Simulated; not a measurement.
## InHg: computed DOS

Space group R-3m:H (No. 166). a = 3.572 Å, b = 3.572 Å, c = 13.168 Å, α = 90.00°, β = 90.00°, γ = 120.00°
| atom | site | symmetry | x | y | z |
| --- | --- | --- | --- | --- | --- |
| In | 3b | -3m | 0.6667 | 0.3333 | 0.8333 |
| Hg | 3a | -3m | 0.0000 | 0.0000 | 0.0000 |

The runs use the primitive cell with vectors (1.786, 1.031, 4.389), (-1.786, 1.031, 4.389), (0.000, -2.062, 4.389) Å, to which the k mesh refers.

The cell is COD entry 2106113, as deposited and not checked against the literature; nothing was relaxed.

Spin–orbit coupling is left out, though it moves levels of the heavy atoms by tenths of an eV or more.

All numbers below come from DFT, PBEsol, all-electron LAPW, scalar-relativistic.

Settings: a Γ-centred 11×11×11 k mesh, Fermi–Dirac smearing of 0.05 eV, basis error target 1 meV/atom, no spin polarisation.

States per eV and cell, averaged over 0.4 eV, from -9.8 to 4.0 eV, with energies (bin centres) from the Fermi level; empty bins are left out. The partial columns, the largest 3 alone, are projections on Löwdin-orthogonalised atomic shells (those that the program's projection atoms carry: the occupied ones and, for some elements, an empty d or f shell; other empty shells have no column), summed over atoms of an element. Weights on diffuse s and p shells depend on that basis and aren't pure angular character.

| E (eV) | total | Hg 5d | In 5p | In 5s |
| --- | --- | --- | --- | --- |
| -9.7 | 0.04 | 0.00 | 0.00 | 0.02 |
| -9.3 | 0.19 | 0.00 | 0.04 | 0.08 |
| -8.9 | 0.29 | 0.02 | 0.07 | 0.11 |
| -8.5 | 0.46 | 0.07 | 0.12 | 0.16 |
| -8.1 | 2.34 | 1.44 | 0.21 | 0.52 |
| -7.7 | 2.96 | 2.46 | 0.20 | 0.20 |
| -7.3 | 12.06 | 11.48 | 0.34 | 0.06 |
| -6.9 | 7.44 | 7.09 | 0.15 | 0.05 |
| -6.5 | 1.15 | 0.88 | 0.10 | 0.07 |
| -6.1 | 0.60 | 0.25 | 0.13 | 0.11 |
| -5.7 | 0.57 | 0.17 | 0.15 | 0.13 |
| -5.3 | 0.62 | 0.14 | 0.17 | 0.18 |
| -4.9 | 0.66 | 0.11 | 0.19 | 0.21 |
| -4.5 | 0.62 | 0.09 | 0.19 | 0.17 |
| -4.1 | 0.69 | 0.09 | 0.21 | 0.17 |
| -3.7 | 0.77 | 0.08 | 0.22 | 0.21 |
| -3.3 | 0.64 | 0.06 | 0.19 | 0.23 |
| -2.9 | 0.69 | 0.05 | 0.23 | 0.24 |
| -2.5 | 0.66 | 0.03 | 0.25 | 0.22 |
| -2.1 | 0.60 | 0.02 | 0.27 | 0.16 |
| -1.7 | 0.67 | 0.02 | 0.34 | 0.17 |
| -1.3 | 0.73 | 0.03 | 0.42 | 0.16 |
| -0.9 | 0.64 | 0.02 | 0.38 | 0.12 |
| -0.5 | 0.75 | 0.02 | 0.45 | 0.12 |
| -0.1 | 0.79 | 0.02 | 0.50 | 0.11 |
| 0.3 | 0.76 | 0.02 | 0.47 | 0.10 |
| 0.7 | 0.87 | 0.02 | 0.50 | 0.13 |
| 1.1 | 0.88 | 0.02 | 0.48 | 0.13 |
| 1.5 | 0.75 | 0.02 | 0.41 | 0.10 |
| 1.9 | 0.73 | 0.02 | 0.42 | 0.09 |
| 2.3 | 0.89 | 0.02 | 0.51 | 0.07 |
| 2.7 | 1.15 | 0.02 | 0.65 | 0.06 |
| 3.1 | 1.06 | 0.02 | 0.60 | 0.05 |
| 3.5 | 1.04 | 0.01 | 0.56 | 0.05 |
| 3.9 | 1.05 | 0.01 | 0.55 | 0.04 |

Question: Where is the centre of the filled Hg 5d states between -14 eV and the top of the filled states?

Answer: -7.10 eV from the Fermi level.

The run behind this (2 atoms in its input) took 62 s of wall time on one thread of Arm Neoverse V2, with a peak memory of 0.66 GiB. Launch command: `dft run input.yaml --threads 1 --pin off --max-ram 3072MiB --backend cpu --events-out ev --progress --plain --runs-dir out`. The host was shared with other jobs. The program was a development build.
